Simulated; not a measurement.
How much do the gradients of SiC with nitrogen replacing Si depend on the method?

Cell: a supercell of SiC (zinc blende type, F-43m) built from a COD entry, with the ions relaxed around the defect (PBE).

```cif
data_structure
_symmetry_space_group_name_H-M 'P 1'
_symmetry_Int_Tables_number 1
_cell_length_a 9.2447
_cell_length_b 9.2447
_cell_length_c 9.2447
_cell_angle_alpha 60.000
_cell_angle_beta 60.000
_cell_angle_gamma 60.000
_cell_volume 558.68
loop_
_atom_site_label
_atom_site_type_symbol
_atom_site_fract_x
_atom_site_fract_y
_atom_site_fract_z
_atom_site_occupancy
N1 N 0.00011 0.00011 0.99989 1
Si2 Si 0.99859 0.99859 0.33200 1
Si3 Si 0.99859 0.99859 0.67082 1
Si4 Si 0.99858 0.33235 0.99825 1
Si5 Si 0.99994 0.33359 0.33324 1
Si6 Si 0.99858 0.33235 0.67083 1
Si7 Si 0.99857 0.67120 0.99824 1
Si8 Si 0.99857 0.67120 0.33199 1
Si9 Si 0.99992 0.66692 0.66658 1
Si10 Si 0.33235 0.99858 0.99825 1
Si11 Si 0.33359 0.99994 0.33324 1
Si12 Si 0.33235 0.99858 0.67083 1
Si13 Si 0.33359 0.33359 0.99958 1
Si14 Si 0.33359 0.33359 0.33324 1
Si15 Si 0.33365 0.33365 0.66635 1
Si16 Si 0.33234 0.67121 0.99823 1
Si17 Si 0.33366 0.66667 0.33334 1
Si18 Si 0.33366 0.66667 0.66634 1
Si19 Si 0.67120 0.99857 0.99824 1
Si20 Si 0.67120 0.99857 0.33199 1
Si21 Si 0.66692 0.99992 0.66658 1
Si22 Si 0.67121 0.33234 0.99823 1
Si23 Si 0.66667 0.33366 0.33334 1
Si24 Si 0.66667 0.33366 0.66634 1
Si25 Si 0.66691 0.66691 0.99960 1
Si26 Si 0.66666 0.66666 0.33334 1
Si27 Si 0.66691 0.66691 0.66657 1
C28 C 0.07714 0.07714 0.07681 1
C29 C 0.08352 0.08352 0.41648 1
C30 C 0.07714 0.07714 0.76890 1
C31 C 0.08350 0.41685 0.08318 1
C32 C 0.08350 0.41685 0.41648 1
C33 C 0.08362 0.41734 0.74952 1
C34 C 0.07710 0.76937 0.07676 1
C35 C 0.08362 0.74985 0.41700 1
C36 C 0.08362 0.74985 0.74953 1
C37 C 0.41685 0.08350 0.08318 1
C38 C 0.41685 0.08350 0.41648 1
C39 C 0.41734 0.08362 0.74952 1
C40 C 0.41685 0.41685 0.08315 1
C41 C 0.41684 0.41684 0.41652 1
C42 C 0.41684 0.41684 0.74979 1
C43 C 0.41733 0.74985 0.08330 1
C44 C 0.41682 0.75017 0.41650 1
C45 C 0.41733 0.74985 0.74953 1
C46 C 0.76937 0.07710 0.07676 1
C47 C 0.74985 0.08362 0.41700 1
C48 C 0.74985 0.08362 0.74953 1
C49 C 0.74985 0.41733 0.08330 1
C50 C 0.75017 0.41682 0.41650 1
C51 C 0.74985 0.41733 0.74953 1
C52 C 0.74985 0.74985 0.08330 1
C53 C 0.74985 0.74985 0.41699 1
C54 C 0.75016 0.75016 0.74984 1
```

Atom numbers follow the list; atoms alike are taken as one site, whose name carries the number of the first.

First run. The numbers come from a DFT calculation (PBE, plane waves and PAW, scalar-relativistic, collinear spin, 420 eV cutoff, Γ-centred 3×3×3 k-points, Fermi–Dirac smearing 0.01 eV). Start moments as typed (μB): 1 on each N, none on the rest.

```
site  atom  V_zz (10²¹ V/m²)     η
   N     1             0.004  0.86
 Si2     2             -0.91  0.25
 Si4     4             -0.92  0.25
 Si5     5            -0.062  0.04
 Si7     7             -0.92  0.25
Si13    13            -0.064  0.02
Si15    15              0.12  0.99
Si16    16             -0.93  0.25
Si17    17              0.12  1.00
 C28    28              4.92  0.00
 C29    29              0.80  0.15
 C33    33             0.073  0.80
 C34    34              4.91  0.00
 C43    43             0.073  0.82
```

Second run. The same atoms and settings, except that the functional is r2SCAN and the cutoff is 500 eV.

(1) What does the second run give?

## Answers

(1) 

```
site  atom    V_zz     η  change of V_zz
   N     1  <0.005     –            0.00
 Si2     2   -0.90  0.25           +0.01
 Si4     4   -0.91  0.25           +0.01
 Si5     5  -0.069  0.03           -0.01
 Si7     7   -0.91  0.25           +0.01
Si13    13  -0.071  0.02           -0.01
Si15    15    0.12  0.94            0.00
Si16    16   -0.92  0.25           +0.01
Si17    17    0.13  0.95           +0.01
 C28    28    5.11  0.00           +0.19
 C29    29    0.82  0.14           +0.02
 C33    33   0.075  0.80            0.00
 C34    34    5.10  0.00           +0.19
 C43    43   0.076  0.81            0.00
```

The largest change of V_zz along a kept axis is on C28, from 4.92 to 5.11. In per cent, |V_zz| changes by +4 on C (all sites that start above 2). On Si26 (not in the table) the largest principal value lies along another axis in the second run, so the two V_zz can't be compared directly. The table leaves out 5 of the 19 sites, with |V_zz| up to 0.13; their tensors move by 0.01 at most along any direction. The statements above cover all sites.

The defect repeats with the cell of 54 atoms, so it feels its images: sites between two images don't show the values beside a lone defect, and zeros or small values of η there can come from the images' arrangement. The defect cell has no gap above 0.1 eV on its mesh, so the values can hang on the smearing and the k-mesh. The start moments die out, and the run ends without spin.
For the first run: The centre was started off its lattice site, so that it could distort.
For the second run: The program didn't check the stability of this electronic state in full, so a lower one may lie near.

Time and hardware: of two timed runs behind this (inputs of 54 atoms), the shorter needed 4.8 min of wall time and the longer 6 min, on 4 threads of Arm Neoverse V2. Launch command: `dft run input.yaml --threads 4 --pin off --max-ram 8192MiB --backend cpu --events-out ev --progress --plain --runs-dir out`. The hosts were shared with other jobs. The program was a development build.
